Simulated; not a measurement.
Li2S: the effect of target pressure

Crystal: Li2S.

```
S Li
1.0
     0.00000    2.84450    2.84450
     2.84450    0.00000    2.84450
     2.84450    2.84450    0.00000
S Li
1 2
Direct
  0.00000 0.00000 0.00000
  0.75000 0.75000 0.75000
  0.25000 0.25000 0.25000
```

Alike in all runs:

```yaml
Program: an electronic-structure code
Task: relaxation of cell and atoms
Functional: PBEsol
Potentials_or_basis: all-electron LAPW, scalar-relativistic
Basis_error_allowed: 0.002 eV/atom
k_mesh: 8 × 8 × 8
Occupations: fermi-dirac, width 0.05 eV
Spin: no spin polarisation
```

Each run relaxes the cell or the atoms first.

```tsv
target pressure	relaxed volume (Å³/atom)	gap on the mesh (eV)
0 GPa	15.06	3.20
5 GPa	13.65	3.11
10 GPa	12.70	3.02
20 GPa	?	?
30 GPa	10.54	2.70
```

Task: What does the run with target pressure 20 GPa give?

Result: Relaxed volume 11.41 Å³/atom; gap on the mesh 2.85 eV.

Worked out: In Murnaghan's law V^(-B') rises as a straight line in P. The other rows fit best with B' = 3.4, V0 = 15.06 Å³/atom and B0 = 43 GPa, which gives 11.40 Å³/atom at 20 GPa, against the run's 11.41. A straight line through the other rows of the gap on the mesh, of slope -0.0166 eV per GPa, gives 2.86 eV, against the run's 2.85.

Caveats: the volume moved by over 15 % (some runs).

A k mesh can miss the band edges.

Timing: 5 timed runs behind this (PBEsol cell relaxation; inputs of 3 atoms) took 2.4 to 3.8 s of wall time each (median 2.9 s), on 2 threads of Intel Xeon 6975P-C (Granite Rapids). Launch command: `dft run input.yaml --threads 2 --pin off --max-ram 8192MiB --backend cpu --events-out ev --progress --plain --runs-dir out`. The hosts were shared, and the program was a development build.
